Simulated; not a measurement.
**ZrO2: N interstitial**

Computed with DFT PBE, scalar-relativistic, plane waves, PAW. (420 eV cutoff, 2×2×2 k-mesh, shifted by half a step, Gaussian smearing of 0.01 eV, collinear spin in charge 0, -2 alone)

Host crystal, relaxed:

```
CELL_PARAMETERS angstrom
5.32379 0.00000 0.00000
0.00000 5.09810 0.00000
0.00000 0.00000 5.12797
ATOMIC_POSITIONS crystal
Zr 0.03060 0.73424 0.74990
Zr 0.53060 0.26576 0.74990
Zr 0.96940 0.26576 0.24990
Zr 0.46940 0.73424 0.24990
O 0.22600 0.46540 0.50149
O 0.36446 0.93496 0.60461
O 0.86446 0.06504 0.60461
O 0.72600 0.53460 0.50149
O 0.13554 0.93496 0.10461
O 0.77400 0.53460 0.00149
O 0.63554 0.06504 0.10461
O 0.27400 0.46540 0.00149
```

Supercell of 24 atoms, rows in host cell vectors: 0 -1 1; 0 -1 -1; 1 1 0. Atoms relax at the host's cell from a start displaced at random by 0.06 Å near the defect, so other minima may exist. The cell is small, so energies carry finite-size errors of tenths of an eV. The host's Kohn–Sham gap is 3.85 eV. Atoms are taken from and returned to the elements' standard states. Charged cells are corrected for image charges with the computed static dielectric tensor (mean 29.0) and aligned with the host's potential at far atoms (alignment terms reach 0.83 eV; the program doubts the alignment in some charges, where it is up to 0.37 eV). No band-filling term is added, and the Fermi level counts from the host's valence band top.

Defect: N interstitial set at (0.167, 0.208, 0.750) of the host cell. In charges 0, -1, -2 some atom moved by up to 2.0 Å, so the relaxed defect can differ in kind from the start. Before relaxation its nearest neighbours are 1 O at 1.85 Å, 1 O at 1.90 Å, 1 O at 1.92 Å, 1 O at 1.93 Å, 1 Zr at 1.96 Å.

```tsv
charge	E_f at the valence band top (eV)	over the neutral state (eV)	moment (μB)	largest move (Å)	atoms near the site
0	4.67	0.00	1.00	1.98	1 O at 1.35 Å
-1	6.18	1.51	0.00	1.89	1 O at 1.45 Å
-2	10.16	5.49	1.00	1.84	1 O at 1.47 Å
```

Among the charges computed the stable one is 0 at the valence band top, changing to -1 at 1.51 eV. Without the alignment that the program doubts, the level (-1/-2) would lie at 3.61 eV, inside the gap, so these runs don't decide whether the defect changes charge there. Other sites of the defect weren't tried.

Time and hardware: 7 of the runs behind this (inputs of 2 to 25 atoms) needed 3 s to 5.3 min of wall time each (median 39 s), on 1 to 4 threads of Arm Neoverse V2 (where recorded). Among them: PBE single point (24 atoms), 3 s on 4 threads; PBE relaxation (3 runs, 25 atoms), 50 s to 5.3 min each on 4 threads. Launch command of the longest: `dft run input.yaml --threads 4 --pin off --max-ram 10240MiB --backend cpu --events-out ev --progress --plain --runs-dir out`. The times give a sense of scale, and aren't a controlled comparison. Some machines were shared with other jobs. The program was a development build.
